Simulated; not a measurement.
**SnTe: the effect of functional**

Crystal: SnTe.

```
Te Sn
1.0
     3.85193    0.00000    0.00000
     0.00000    3.85193    0.00000
     0.00000    0.00000    3.85193
Te Sn
1 1
Cartesian
  1.9260 1.9260 1.9260
  0.0000 0.0000 0.0000
```

Measurements of this composition are mostly on another form, of space group No. 225.

The cell isn't the ideal one: volume scaled by 0.96.

Alike in all runs:

- Program: an electronic-structure code
- Task: single point
- Potentials or basis: all-electron LAPW, scalar-relativistic
- Cutoff: 158 eV (chosen from the basis error)
- Basis error allowed: 0.001 eV/atom
- k mesh: 7 × 7 × 7
- Occupations: fermi-dirac, width 0.05 eV
- Spin: no spin polarisation

**Question.** One run gave: pressure -2.5 GPa. Which functional did it use?
A. r2SCAN
B. LDA
C. PBEsol

**Answer.** C.

```tsv
functional	pressure (GPa)
LDA	-3.5
PBEsol	-2.5
r2SCAN	0.2
```

Runs at the PBE level aren't shown here.

Timing: 3 timed runs behind this (inputs of 2 atoms) took 3.2 to 5.5 s of wall time each, on one thread of Intel Xeon 6975P-C (Granite Rapids). The hosts were shared, so the times are rough. The program was a development build.
